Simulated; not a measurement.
How the vibrations of Ga2Cu change with volume

Theory: DFT PBEsol, scalar-relativistic, plane waves, PAW. Settings: 420 eV plane-wave cutoff, Γ-centred 16×16×8 mesh, Fermi-Dirac smearing of 0.15 eV. No spin polarisation. Phonons by linear response, acoustic sum rule imposed.

Relaxed structure:
```
CELL_PARAMETERS angstrom
2.80352 0.00000 0.00000
0.00000 2.80352 0.00000
0.00000 0.00000 5.74666
ATOMIC_POSITIONS crystal
Ga 0.50000 0.50000 0.28349
Ga 0.50000 0.50000 0.71651
Cu 0.00000 0.00000 0.00000
```

In a metal, frequencies depend on the k mesh and the smearing, soft modes most.

Cells at 0.98 and 1.02 times the equilibrium volume were relaxed in shape and atoms as far as symmetry leaves them free; γ = −d ln ν / d ln V, modes matched by rank.

Q: Give the optical frequencies at Γ (cm⁻¹) at the three volumes and the mode Grüneisen parameters.

A:
| 0.98 V | V | 1.02 V | γ | degeneracy |
| --- | --- | --- | --- | --- |
| 74 | 72 | 70 | 1.25 | 2 |
| 154 | 149 | 143 | 1.83 | 2 |
| 199 | 191 | 184 | 1.99 | 1 |
| 247 | 239 | 230 | 1.85 | 1 |

Q: What pressures hold the two strained cells, and what bulk modulus follows?

A: 1.96 GPa at 0.98 V and -1.73 GPa at 1.02 V, so B = −dP/d ln V ≈ 92 GPa.

Wall-clock times, where recorded: PBEsol fixed-volume relaxation (2 runs, 3 atoms), 51 to 52 s each; PBEsol cell relaxation (3 atoms), 55 s; PBEsol phonon run (3 runs), 3.2 to 3.9 min each. They ran on one thread of Arm Neoverse V2. The times give a sense of scale, and aren't a controlled comparison. The hosts were shared with other jobs. The program was a development build.
